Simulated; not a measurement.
All cells below were computed with PBE (plane-wave PAW, no spin polarisation, atoms fixed as given).

Question: Which of them gave these results: gap on the mesh 0.91 eV, pressure 1.3 GPa, largest force 0.00 eV/Å, largest positive Bader charge +0.58 e?
A.
AgCl (420 eV, 8×8×8 mesh on the cell that ran, as a rule the primitive one, methfessel-paxton 0.0374 eV)
Space group Fm-3m (No. 225). a = 5.557 Å, b = 5.557 Å, c = 5.557 Å, α = 90.00°, β = 90.00°, γ = 90.00°
| atom | site | symmetry | x | y | z |
| --- | --- | --- | --- | --- | --- |
| Ag | 4a | m-3m | 0.0000 | 0.0000 | 0.0000 |
| Cl | 4b | m-3m | 0.5000 | 0.0000 | 0.0000 |
B.
SrPb3 (420 eV, 7×7×7 mesh on the cell that ran, as a rule the primitive one, fermi-dirac 0.1 eV)
```
Sr Pb
1.0
     4.85532    0.00000    0.00000
     0.00000    4.85532    0.00000
     0.00000    0.00000    4.85532
Sr Pb
1 3
Cartesian
  0.0000 0.0000 0.0000
  0.0000 2.4277 2.4277
  2.4277 0.0000 2.4277
  2.4277 2.4277 0.0000
```
C.
Ta3Au (420 eV, 7×7×7 mesh on the cell that ran, as a rule the primitive one, fermi-dirac 0.1 eV)
```cif
data_structure
_symmetry_space_group_name_H-M 'Pm-3n'
_symmetry_Int_Tables_number 223
_cell_length_a 5.2186
_cell_length_b 5.2186
_cell_length_c 5.2186
_cell_angle_alpha 90.000
_cell_angle_beta 90.000
_cell_angle_gamma 90.000
_cell_volume 142.12
loop_
_atom_site_label
_atom_site_type_symbol
_atom_site_symmetry_multiplicity
_atom_site_Wyckoff_symbol
_atom_site_fract_x
_atom_site_fract_y
_atom_site_fract_z
_atom_site_occupancy
Ta1 Ta 6 c 0.25000 0.00000 0.50000 1
Au1 Au 2 a 0.00000 0.00000 0.00000 1
```

Answer: A. The others gave Ta3Au: no gap, 2.4 GPa; SrPb3: no gap, 5.5 GPa.

Origins: AgCl, a known structure type with other elements, at an estimated volume; Ta3Au, a database entry at a rescaled volume; SrPb3, a known structure type with other elements, at an estimated volume. Caveats for one or more cells: many states at the Fermi level without spin polarisation, so a magnetic state may lie lower.

Cost: 3 timed runs behind this (inputs of 2 to 8 atoms) took 6.8 s to 2.1 min of wall time each, on one thread (processor not recorded). The program was a development build.
